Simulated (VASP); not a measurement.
**B2Ru under changes of volume**

One of the cells (9.151 Å³/atom); the others are scaled copies at fixed shape and fractional positions:

```
Ru B
1.0
     2.88397    0.00000    0.00000
     0.00000    4.67576    0.00000
     0.00000    0.00000    4.07179
Ru B
2 4
Direct
  0.50000 0.50000 0.15080
  0.00000 0.00000 0.84920
  0.50000 0.69100 0.63900
  0.50000 0.30900 0.63900
  0.00000 0.19100 0.36100
  0.00000 0.80900 0.36100
```

```yaml
Program: VASP 6.6.1
Functional: PBEsol
Potentials_or_basis: VASP PAW PBE potentials, release 64 (Ru_pv, B)
Cutoff: 520 eV
k_mesh: 9 × 6 × 7
Occupations: fermi-dirac, width 0.05 eV
Spin: no spin polarisation
```

```tsv
volume (Å³/atom)	energy over the lowest point (meV/atom)	pressure (GPa)	largest force (eV/Å)
8.433	?	?	?
8.613	6.06	8.9	0.523
8.792	0.00	1.8	0.505
9.151	9.72	-10.3	0.471
9.331	24.06	-15.5	0.584
9.510	43.91	-20.1	0.710
```

**Question.** What does the run at 8.433 Å³/atom give?

**Answer.** Energy over the lowest point 20.47 meV/atom; pressure 16.8 GPa; largest force 0.540 eV/Å.

Worked out: A Birch-Murnaghan fit of order 3 (a polynomial in V^(-2/3)) to the other rows has its minimum at 8.84 Å³/atom with B0 = V·E''(V) = 321 GPa and B' = 4.1 at fixed shape and positions, which overstates the stiffness. It gives 20.50 meV/atom at 8.433 Å³/atom, against the run's 20.47, and -dE/dV = 16.9 GPa, against 16.8.

Energies are extrapolated to zero smearing.

Caveats: the PAW data sets were made with another functional, which shifts forces and pressure a little.

Run times: 6 timed runs behind this (PBEsol equation of state; inputs of 6 atoms) took 24 to 31 s of wall time each (median 27 s), on 2 MPI ranks of Intel Xeon Platinum 8559C (Emerald Rapids). Launch command: `mpirun -np 2 vasp_std > vasp.out`. The hosts were shared with other jobs.
